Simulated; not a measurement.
# SnO: the effect of target pressure

The system is SnO.

```
Sn O
1.0
     3.81370    0.00000    0.00000
     0.00000    3.81370    0.00000
     0.00000    0.00000    4.88691
Sn O
2 2
Direct
  0.50000 0.00000 0.76463
  0.00000 0.50000 0.23537
  0.00000 0.00000 0.00000
  0.50000 0.50000 0.00000
```

The cell is a database's computed one.

Alike in all runs:

- Program: an electronic-structure code
- Task: relaxation of cell and atoms
- Functional: PBE
- Potentials or basis: built-in PAW
- Cutoff: 420 eV (not typed: the program's choice for these potentials)
- k mesh: 7 × 7 × 6
- Occupations: fermi-dirac, width 0.05 eV
- Spin: no spin polarisation

Each run relaxes the cell or the atoms first.

```csv
target pressure,relaxed volume (Å³/atom)
0 GPa,18.95
2 GPa,17.63
5 GPa,16.46
10 GPa,?
20 GPa,13.98
30 GPa,13.11
```

**Question.** What does the run with target pressure 10 GPa give?

**Answer.** Relaxed volume 15.34 Å³/atom.

Worked out: In Murnaghan's law V^(-B') rises as a straight line in P. The other rows fit best with B' = 5.8, V0 = 18.93 Å³/atom and B0 = 24 GPa, which gives 15.29 Å³/atom at 10 GPa, against the run's 15.34.

Caveats: the plane-wave basis is chosen anew once the cell has moved, so the energies of steps on either side of that aren't comparable; the volume moved by over 15 % (some runs).

Run times: 6 timed runs behind this (PBE cell relaxation; inputs of 4 atoms) took 18 to 26 s of wall time each (median 21 s), on 2 threads of Intel Xeon Platinum 8259CL (Skylake/Cascade Lake). Launch command: `dft run input.yaml --threads 2 --pin off --max-ram 5632MiB --backend cpu --events-out ev --progress --plain --runs-dir out`. The hosts were shared, and the program was a development build.
